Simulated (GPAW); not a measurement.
Crystal: BaC2.

```
Ba C
1.0
    -2.20352    2.20352    3.63449
     2.20352   -2.20352    3.63449
     2.20352    2.20352   -3.63449
Ba C
1 2
Direct
  0.00000 0.00000 0.00000
  0.41299 0.41299 0.00000
  0.58701 0.58701 0.00000
```

The cell comes from a database or a generator and needn't be the stable form of this composition.

Base run:

- Program: GPAW 26.7.0
- Functional: LDA
- Potentials or basis: the program's PAW data sets (release 1.2.1) made for this functional
- Cutoff: 800 eV
- Basis: pw
- k mesh: 6 × 6 × 6
- Occupations: fermi-dirac, width 0.05 eV
- Spin: no spin polarisation

Its results: band gap on the k mesh 1.47 eV, indirect (least direct gap 2.18 eV); pressure -4.0 GPa; largest force 0.559 eV/Å.

Task: The run is repeated on the same cell with these changes: functional from LDA to r2SCAN; potentials or basis from the program's PAW data sets (release 1.2.1) made for this functional to GPAW PAW data sets (gpaw-data 1.2.1). What comes out?

Result: Band gap on the k mesh 1.94 eV, indirect (least direct gap 2.62 eV); pressure -1.1 GPa; largest force 0.689 eV/Å.

Caveats: spin-orbit coupling is left out, which moves the levels of the heavy elements; the PAW data sets were made with another functional, which shifts forces and pressure a little (some runs).

Not every run made on this cell is shown here.

Wall time of the runs with 3 atoms in the input: LDA band structure, 76 s; r2SCAN band structure, 3.7 min. They ran on one thread of Arm Neoverse V2. The times give a sense of scale, and aren't a controlled comparison. The hosts were shared, so the times are rough.
